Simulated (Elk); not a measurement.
Files that Elk wrote for CoSi2, in atomic units. The calculation used DFT, PBE, all-electron APW+lo, Dirac cores, scalar-relativistic bands (Elk 11.2.3 with local patches).

```xyz
3
Lattice="0.0000 2.6564 2.6564 2.6564 0.0000 2.6564 2.6564 2.6564 0.0000" Properties=species:S:1:pos:R:3 pbc="T T T"
Co    0.0000    0.0000    0.0000
Si    3.9846    3.9846    3.9846
Si    1.3282    1.3282    1.3282
```

The cell is the one relaxed in the Materials Project (mp-2379), not relaxed further here; entries there can be hypothetical.

Settings: a Γ-centred 11×11×11 k mesh, Fermi–Dirac smearing of 0.0272 eV, R·Kmax = 8 on the mean sphere radius, lmax = 10, no spin polarisation; Elk's stock basis has no local orbital for empty d or f shells, so empty levels can lie too high; no run of a second program bears this one out, and levels, gaps and moments can depend on Elk's basis and start.

Spin polarisation is left out, and whether a magnetic state lies lower isn't shown here.

EVALCORE.OUT

```
Species :    1 (Co), atom :    1
 n =  1, l =  0, k =  1 :   -278.3301897    
 n =  2, l =  0, k =  1 :   -32.38040589    
 n =  2, l =  1, k =  1 :   -28.00311660    
 n =  2, l =  1, k =  2 :   -27.45835346    
 n =  3, l =  0, k =  1 :   -3.110810778    
Species :    2 (Si), atom :    1
 n =  1, l =  0, k =  1 :   -65.05966374    
 n =  2, l =  0, k =  1 :   -4.561851767    
 n =  2, l =  1, k =  1 :   -2.962385720    
 n =  2, l =  1, k =  2 :   -2.938622009    
Species :    2 (Si), atom :    2
 n =  1, l =  0, k =  1 :   -65.05966374    
 n =  2, l =  0, k =  1 :   -4.561851767    
 n =  2, l =  1, k =  1 :   -2.962385720    
 n =  2, l =  1, k =  2 :   -2.938622009
```

LINENGY.OUT

```
Species : 1 (Co), atom : 1
 APW functions :
  l = 0, energy derivative = 0 :   0.1500000000    
  l = 1, energy derivative = 0 :   0.1500000000    
  l = 2, energy derivative = 0 :   0.1500000000    
  l = 3, energy derivative = 0 :   0.1500000000    
  l = 4, energy derivative = 0 :   0.1500000000    
  l = 5, energy derivative = 0 :   0.1500000000    
  l = 6, energy derivative = 0 :   0.1500000000    
  l = 7, energy derivative = 0 :   0.1500000000    
  l = 8, energy derivative = 0 :   0.1500000000    
  l = 9, energy derivative = 0 :   0.1500000000    
  l = 10, energy derivative = 0 :   0.1500000000    
 local-orbital functions :
  l.o. = 1, l = 0, energy derivative = 0 :   0.1500000000    
  l.o. = 1, l = 0, energy derivative = 1 :   0.1500000000    
  l.o. = 2, l = 1, energy derivative = 0 :   0.1500000000    
  l.o. = 2, l = 1, energy derivative = 1 :   0.1500000000    
  l.o. = 3, l = 2, energy derivative = 0 :   0.1500000000    
  l.o. = 3, l = 2, energy derivative = 1 :   0.1500000000    
  l.o. = 4, l = 1, energy derivative = 0 :   0.1500000000    
  l.o. = 4, l = 1, energy derivative = 0 :   -1.761992768    
  l.o. = 5, l = 2, energy derivative = 0 :   0.1500000000    
  l.o. = 5, l = 2, energy derivative = 0 :   0.3670598419    
  l.o. = 6, l = 2, energy derivative = 0 :   0.1500000000    
  l.o. = 6, l = 2, energy derivative = 1 :   0.1500000000    
  l.o. = 6, l = 2, energy derivative = 2 :   0.1500000000    
Species : 2 (Si), atom : 1
 APW functions :
  l = 0, energy derivative = 0 :   0.1500000000    
  l = 1, energy derivative = 0 :   0.1500000000    
  l = 2, energy derivative = 0 :   0.1500000000    
  l = 3, energy derivative = 0 :   0.1500000000    
  l = 4, energy derivative = 0 :   0.1500000000    
  l = 5, energy derivative = 0 :   0.1500000000    
  l = 6, energy derivative = 0 :   0.1500000000    
  l = 7, energy derivative = 0 :   0.1500000000    
  l = 8, energy derivative = 0 :   0.1500000000    
  l = 9, energy derivative = 0 :   0.1500000000    
  l = 10, energy derivative = 0 :   0.1500000000    
 local-orbital functions :
  l.o. = 1, l = 0, energy derivative = 0 :   0.1500000000    
  l.o. = 1, l = 0, energy derivative = 1 :   0.1500000000    
  l.o. = 2, l = 1, energy derivative = 0 :   0.1500000000    
  l.o. = 2, l = 1, energy derivative = 1 :   0.1500000000    
Species : 2 (Si), atom : 2
 APW functions :
  l = 0, energy derivative = 0 :   0.1500000000    
  l = 1, energy derivative = 0 :   0.1500000000    
  l = 2, energy derivative = 0 :   0.1500000000    
  l = 3, energy derivative = 0 :   0.1500000000    
  l = 4, energy derivative = 0 :   0.1500000000    
  l = 5, energy derivative = 0 :   0.1500000000    
  l = 6, energy derivative = 0 :   0.1500000000    
  l = 7, energy derivative = 0 :   0.1500000000    
  l = 8, energy derivative = 0 :   0.1500000000    
  l = 9, energy derivative = 0 :   0.1500000000    
  l = 10, energy derivative = 0 :   0.1500000000    
 local-orbital functions :
  l.o. = 1, l = 0, energy derivative = 0 :   0.1500000000    
  l.o. = 1, l = 0, energy derivative = 1 :   0.1500000000    
  l.o. = 2, l = 1, energy derivative = 0 :   0.1500000000    
  l.o. = 2, l = 1, energy derivative = 1 :   0.1500000000
```

Q: The reference level, the Fermi level, lies at 0.37242 Ha. How far below it, in eV, is the 2p1/2 level of the first atom?

A: 772.14 eV.

Timing: the Elk run behind this (3 atoms in its input) took 73 s of wall time on one thread (processor not recorded).
